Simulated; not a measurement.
Input and command of a calculation (plane waves; scalar-relativistic PAW potentials unless the input names others):

```yaml
crystal:
  lattice:
    - [3.8960751435, 0.0, 0.0]
    - [0.0, 3.8960751435, 0.0]
    - [0.0, 0.0, 11.0039998709]
  atoms:
    - { symbol: Al, position: [0.5, 0.5, 0.25] }
    - { symbol: Al, position: [0.5, 0.5, 0.75] }
    - { symbol: Ga, position: [0.0, 0.0, 0.5] }
    - { symbol: Ga, position: [0.0, 0.0, 0.0] }
    - { symbol: P, position: [0.0, 0.5, 0.1255782785] }
    - { symbol: P, position: [0.0, 0.5, 0.6255782785] }
    - { symbol: P, position: [0.5, 0.0, 0.3744217215] }
    - { symbol: P, position: [0.5, 0.0, 0.8744217215] }
basis:
  ecutwfc: 420
kpoints:
  mp_grid: { grid: [6, 6, 2] }
hamiltonian:
  xc: pbe
scf:
  occupations: { method: methfessel_paxton, width: 0.05 }
output:
  forces: true
  eigenvalues: true
  stress: true
magnetization:
  spin_polarized: true
```

```bash
dft run input.yaml --threads 1 --pin off --max-ram 2560MiB --backend cpu --events-out ev --progress --plain --runs-dir out
```

Abridged log:
```
Basis set: ecut = 420 eV, 3325 PW (Γ), exchange–correlation on 54×54×150 points (8 copies of the dense FFT grid, shifted against one another)
Bands: 34, of which v1, the nominal top of the filled ones, is band 26 counted from 1 (25 counted from 0)
Symmetry: 16 space group operations
k-points: 20 of 72
SCF iter   1: F=—  HF=-11668.781588 eV  |F-HF|=—  |Δ(HF+E_count)|=         —  Δρ=2.19e-2 (↑2.19e-2 ↓2.19e-2) dr2=3.35e0  dr2_m=0.00e0  M=0.000 μB ∫|m|=0.000 μB  β_m=0.30  ethr=3.10e-3  ⟨swp⟩=7.9  Hψ=3412  notcnv=0
spin=Collinear: Resta preconditioning applied to the charge; magnetization (m = ρ↑ − ρ↓) channel mixes plain (no charge-response kernel on spin).
SCF iter   2: F=—  HF=-11668.316511 eV  |F-HF|=—  |Δ(HF+E_count)|=   4.65e-1  S|Δr|=    0.00e0  Δρ=1.57e-2 (↑1.57e-2 ↓1.57e-2) dr2=1.64e0  dr2_m=0.00e0  M=0.000 μB ∫|m|=0.000 μB  β_m=0.64  ethr=3.10e-3  ⟨swp⟩=1.0  Hψ=840  notcnv=0  defer=8
SCF iter   3: F=—  HF=-11666.320179 eV  |F-HF|=—  |Δ(HF+E_count)|=    2.00e0  S|Δr|=    0.00e0  Δρ=5.93e-3 (↑4.77e-3 ↓5.93e-3) dr2=5.85e-2  dr2_m=3.43e-2  M=1.309 μB ∫|m|=1.312 μB  ethr=3.10e-3  ⟨swp⟩=2.0  Hψ=951  notcnv=0  defer=8
Mixer restart at iter 3: flushing history
SCF iter   4: F=—  HF=-11667.898925 eV  |F-HF|=—  |Δ(HF+E_count)|=         —  Δρ=5.49e-3 (↑4.90e-3 ↓5.49e-3) dr2=3.55e-2  dr2_m=3.41e-2  M=0.000 μB ∫|m|=0.054 μB  β_m=0.64  ethr=1.12e-4  ⟨swp⟩=4.3  Hψ=2894  notcnv=0  defer=129
Mixer restart at iter 4: flushing history
SCF iter   5: F=—  HF=-11667.961638 eV  |F-HF|=—  |Δ(HF+E_count)|=         —  Δρ=1.13e-3 (↑1.13e-3 ↓1.13e-3) dr2=1.07e-2  dr2_m=0.00e0  M=0.000 μB ∫|m|=0.000 μB  β_m=0.64  ethr=6.83e-5  ⟨swp⟩=5.5  Hψ=1971  notcnv=0  defer=69
SCF iter   6: F=—  HF=-11667.965045 eV  |F-HF|=—  |Δ(HF+E_count)|=   3.41e-3  S|Δr|=    0.00e0  Δρ=6.10e-4 (↑6.10e-4 ↓6.10e-4) dr2=3.45e-3  dr2_m=0.00e0  M=0.000 μB ∫|m|=0.000 μB  β_m=0.82  ethr=2.06e-5  ⟨swp⟩=1.0  Hψ=840  notcnv=0  defer=71
SCF iter   7: F=—  HF=-11667.968004 eV  |F-HF|=—  |Δ(HF+E_count)|=   2.96e-3  S|Δr|=    0.00e0  Δρ=1.91e-4 (↑1.91e-4 ↓1.91e-4) dr2=2.11e-4  dr2_m=0.00e0  M=0.000 μB ∫|m|=0.000 μB  β_m=0.66  ethr=6.64e-6  ⟨swp⟩=2.0  Hψ=1142  notcnv=0  defer=71
SCF iter   8: F=—  HF=-11667.967858 eV  |F-HF|=—  |Δ(HF+E_count)|=   1.46e-4  S|Δr|=    0.00e0  Δρ=7.96e-5 (↑7.96e-5 ↓7.96e-5) dr2=2.96e-5  dr2_m=0.00e0  M=0.000 μB ∫|m|=0.000 μB  β_m=0.83  ethr=4.06e-7  ⟨swp⟩=2.0  Hψ=1126  notcnv=0  defer=71
SCF iter   9: F=—  HF=-11667.967905 eV  |F-HF|=—  |Δ(HF+E_count)|=   4.64e-5  S|Δr|=    0.00e0  Δρ=8.34e-6 (↑8.34e-6 ↓8.34e-6) dr2=4.67e-7  dr2_m=0.00e0  M=0.000 μB ∫|m|=0.000 μB  β_m=0.82  ethr=5.70e-8  ⟨swp⟩=2.1  Hψ=987  notcnv=0  defer=71
SCF iter  10: F=-11667.967906 eV  HF=-11667.967906 eV  |F-HF|=5.09e-8  |Δ(HF+E_count)|=   8.06e-7  S|Δr|=    0.00e0  Δρ=2.80e-6 (↑2.80e-6 ↓2.80e-6) dr2=3.36e-8  dr2_m=0.00e0  M=0.000 μB ∫|m|=0.000 μB  ethr=1.92e-10  ⟨swp⟩=12.0  Hψ=3704  notcnv=0
SCF 1 converged in 10 iterations: F = -11667.967906 eV  dr2 = 3.36e-8
this state was not tested for a lower state beside it, because cold or Methfessel-Paxton smearing, or corrected tetrahedra, fill the levels in a way that the test cannot read (fill_not_monotonic; see scf.lower_state_search)
SCF converged after 10 iterations
Magnetization: 0.0000 μB (26.0000 up, 26.0000 down)
Absolute magnetization: 0.0000 μB (∫|ρ↑−ρ↓|)
Spin contamination: 0.0000 ħ² per cell (⟨S²⟩ above its minimum at these occupations)
Per-site moments (μB) at R_I (Å): [(0.0, 0.98218194), (0.0, 0.98218194), (0.0, 0.98521000), (0.0, 0.98521000), (0.0, 0.98218194), (0.0, 0.98218194), (0.0, 0.98218194), (0.0, 0.98218194)]
Free energy (F): -11667.967906 eV
Harris-Foulkes:  -11667.967906 eV  (|F-HF|=5.09e-8)
Internal energy: -11667.967906 eV  (E = F + TS)
E sigma→0 (E₀):  -11667.967906 eV
Fermi energy:    6.577864 eV
Step filling:    the computed levels leave a gap of 1.6672 eV = 33.3 smearing widths at the electron count; against every level under it full and every level over it empty, smearing changes F+E_penalty+E_count by +1.81e-121 meV and its σ→0 estimate by -2.50e-119 meV
--- Forces (eV/Å), atoms counted from 1 ---
  atom   1  Al     0.00000000     0.00000000     0.00000000
  atom   2  Al     0.00000000     0.00000000     0.00000000
  atom   3  Ga     0.00000000     0.00000000     0.00000000
  atom   4  Ga     0.00000000     0.00000000     0.00000000
  atom   5  P      0.00000000     0.00000000     0.00300956
  atom   6  P      0.00000000     0.00000000     0.00300956
  atom   7  P      0.00000000     0.00000000    -0.00300956
  atom   8  P      0.00000000     0.00000000    -0.00300956
--- Stress (GPa, compression-positive) ---
        0.061382       0.000000       0.000000
        0.000000       0.061382       0.000000
        0.000000       0.000000      -0.025889
  P = ⅓ Tr σ = 0.0323 GPa (0.323 kbar)
```

Apart from outputs and empty bands, the input differs from a reference run on usual settings in magnetization: not typed → {"spin_polarized": true}; scf.occupations.method: "gaussian" → "methfessel_paxton". The reference, at the same geometry, gave pressure 0.03 GPa, largest force 0.003 eV/Å, gap on the mesh 1.67 eV. This run converged in 10 SCF iterations (reference: 7) with an energy at zero smearing within 0.01 meV/atom of the reference's, pressure 0.03 GPa, largest force 0.003 eV/Å, gap on the mesh 1.67 eV.

Time: 5.2 s on 1 thread of AMD EPYC 9R45 96-Core Processor (Zen 5), on a shared host, peak memory 0.5 GiB.